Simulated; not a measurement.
**Turned bonded groups in NaHO**

The calculation used DFT PBE+D3(BJ), scalar-relativistic, plane waves, PAW.

Cutoff 420 eV; k points 6×6×4 on the computed 6-atom cell (Γ-centred); Gaussian smearing, width 0.02 eV; no spin polarisation for the host; each changed cell takes a mesh and smearing chosen by its own gap and starts from the host's moments or customary ones, or runs without spin. Cells and atoms are relaxed to the nearest stationary point that keeps the symmetry of their start (forces under 0.02 to 0.04 eV/Å, stress under 0.1 to 0.2 GPa); energies are at zero smearing, without zero-point or thermal terms.

First relaxed cell:

```yaml
crystal:
  lattice:
    - [3.36844, 0.00000, -0.06109]
    - [0.00000, 3.44064, 0.00000]
    - [-1.09585, 0.00000, 5.20608]
  atoms:
    - { symbol: Na, position: [0.82181, 0.00000, 0.64625] }
    - { symbol: Na, position: [0.19730, 0.50000, 0.25952] }
    - { symbol: H, position: [0.51191, 0.00000, 0.03396] }
    - { symbol: H, position: [0.50718, 0.50000, 0.87183] }
    - { symbol: O, position: [0.70420, 0.00000, 0.19971] }
    - { symbol: O, position: [0.31491, 0.50000, 0.70606] }
```

After turning one bonded group (molecular ion or hydroxyl) at random and relaxing again (A):

```
CELL_PARAMETERS angstrom
3.46751 -0.00001 -0.11231
-0.00001 3.38099 0.00003
-1.21121 0.00004 4.98806
ATOMIC_POSITIONS crystal
Na 0.83977 0.96448 0.65255
Na 0.17939 0.46456 0.25322
H 0.55307 0.09899 0.02463
H 0.46585 0.59904 0.88113
O 0.67119 0.93652 0.18476
O 0.34803 0.43641 0.72104
```

Problem. Give the energy and gap of these cells against the first.

Solution.
```json
{"cell": "first", "ΔE (meV/atom)": "0.0", "space group": "P2_1/m", "gap on mesh (eV)": "3.40"}
{"cell": "A", "ΔE (meV/atom)": "-14.1", "space group": "P2_1", "gap on mesh (eV)": "3.77"}
```

Cost: 3 runs of about 1.5 core-minutes in all, on Intel Xeon Processor @ 2.50GHz (Skylake/Cascade Lake) (shared hosts).